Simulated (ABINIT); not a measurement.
Crystal: TiTe.

```
CELL_PARAMETERS angstrom
3.84200 0.00000 0.00000
-1.92100 3.32727 0.00000
0.00000 0.00000 6.40300
ATOMIC_POSITIONS crystal
Te 0.66667 0.33333 0.75000
Te 0.33333 0.66667 0.25000
Ti 0.00000 0.00000 0.50000
Ti 0.00000 0.00000 0.00000
```

| Quantity | Value |
| --- | --- |
| Program | ABINIT 10.8.3 (patched build) |
| Task | single point |
| Functional | PBE |
| Potentials or basis | JTH PAW PBE v2.0 |
| Cutoff | 408 eV |
| k mesh | 8 × 8 × 4 |
| Occupations | fermi-dirac, width 0.05 eV |
| Spin | no spin polarisation |

On this cell: pressure 8.5 GPa; largest force under 0.003 eV/Å; band gap on the k mesh none (metal or under the smearing width).

The same run follows on a disturbed copy (atoms moved at random, drawn with an rms of 0.05 Å):

```
Te Ti
1.0
     3.84200    0.00000    0.00000
    -1.92100    3.32727    0.00000
     0.00000    0.00000    6.40300
Te Ti
2 2
Direct
  0.67805 0.33332 0.75643
  0.33955 0.66616 0.24633
  0.00562 0.00333 0.49866
  0.98977 0.99807 0.00130
```

Task: What changes?

Result: The energy (extrapolated to zero smearing) moves by +10.2 meV/atom; pressure 8.8 GPa; largest force 0.709 eV/Å; band gap on the k mesh none (metal or under the smearing width).

Forces in eV/Å, atoms in the order of the input:
```
Te  -0.441  0.043 -0.553
Te  -0.254  0.011  0.427
Ti   0.057 -0.110  0.157
Ti   0.638  0.056 -0.031
```

Stress tensor (GPa, compression positive):
```
 6.98 -0.32  0.02
-0.32  6.96 -0.15
 0.02 -0.15 12.32
```

Cost: of two timed runs behind this (PBE single point; inputs of 4 atoms), the shorter took 46 s of wall time and the longer 2.5 min, on one thread of Arm Neoverse V2. Launch command: `abinit run.abi > log 2>&1`. The hosts were shared with other jobs, which can slow a run.
